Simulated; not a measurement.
Runs of the program on FeI2. The structure is trigonal, space group P-3m1 (No. 164). Conventional cell: a = 4.040 Å, b = 4.040 Å, c = 6.750 Å, α = 90.00°, β = 90.00°, γ = 120.00°. Around I (site symmetry 3m) lie 3 Fe at 2.88 Å. Fe (site symmetry -3m) is surrounded by 6 I at 2.88 Å.

```tsv
task	level	cutoff (eV)	points for each segment of the path	gap on the mesh (eV)	pressure (GPa)	moment (μB)	largest force (eV/Å)
single point	B3LYP	420	-	none	1.3	4.00	0.44
band structure	HSE03	420	4	none	-0.8	4.00	0.59
single point	PBEsol0	420	-	none	-2.8	4.00	(b)
single point	r2SCAN0	500	-	none	(a)	4.00	0.59
band structure	HSEsol	420	4	none	(c)	4.00	0.73
```

Alike in all rows: potentials or basis built-in PAW; spin collinear, ferromagnetic start; cell as given; k mesh 4 × 4 × 2; smearing fermi-dirac 0.05 eV; the mesh is coarse, so values aren't converged.

Question: Estimate the missing entries.

Answer: (a) -1.1; (b) 0.72; (c) -2.7.

Caveats: all runs use coarse meshes; the magnetic or orbital state may not be the lowest; the cell's inner coordinates are idealised or old, which leaves forces on the atoms; the PAW data sets come from PBE, with cores solved anew for the run's functional, which leaves a small shift of forces and pressure; the thresholds are loose for stress; spin-orbit coupling is left out, which moves the levels of the heavy elements (some runs); this functional lacks dispersion, which binds the layers, so the pressure and a relaxed spacing across them are unreliable (some runs).

A k mesh can miss the band edges, and the runs leave out spin-orbit coupling on I.

A gap of «none» marks a metal or a gap under the smearing width.

Timing: 5 timed runs behind this (inputs of 3 atoms) took 21 s to 4.4 min of wall time each (median 42 s), on 2 threads of AMD EPYC 7R13 (Zen 3) or Intel Xeon Platinum 8488C (Sapphire Rapids), plus one NVIDIA H100 GPU for 3 of the runs. Of these: PBEsol0 single point, 21 s on one NVIDIA H100 GPU, with 2 threads; HSEsol band structure, 4.4 min on 2 threads. This isn't a like-for-like benchmark. The hosts were shared with other jobs. The program was a development build.
